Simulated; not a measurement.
The system is HCl.

```
Cl H
1.0
     0.00000    2.67500    2.85500
     2.51500    0.00000    2.85500
     2.51500    2.67500    0.00000
Cl H
1 1
Direct
  0.50000 0.50000 0.50000
  0.00000 0.00000 0.00000
```

Base run:

```yaml
Program: an electronic-structure code
Functional: HSE06 form with a typed share of exact exchange
Potentials_or_basis: built-in PAW
Cutoff: "420 eV (not typed: the program's choice for these potentials)"
k_mesh: 5 × 5 × 5
Occupations: fermi-dirac, width 0.05 eV
Spin: no spin polarisation
```

Its results: band gap on the k mesh 0.68 eV, direct; pressure -10.7 GPa.

The run is repeated on the same cell with these changes: screening (1/å) from 0.15 to 0.4. What comes out?

Band gap on the k mesh 0.31 eV, direct; pressure -10.3 GPa.

Caveats: odd divisions of the mesh miss points on the zone boundary, where band edges often lie, so the gap on the mesh can be too wide; the PAW data sets come from PBE, with cores solved anew for the run's functional, which leaves a small shift of forces and pressure; the thresholds are loose for stress.

A k mesh can miss the band edges.

Time and hardware: of two timed runs behind this (inputs of 2 atoms), the shorter took 20 s of wall time and the longer 21 s, on 2 threads of Intel Xeon Platinum 8259CL (Skylake/Cascade Lake). The hosts were shared, and the program was a development build.
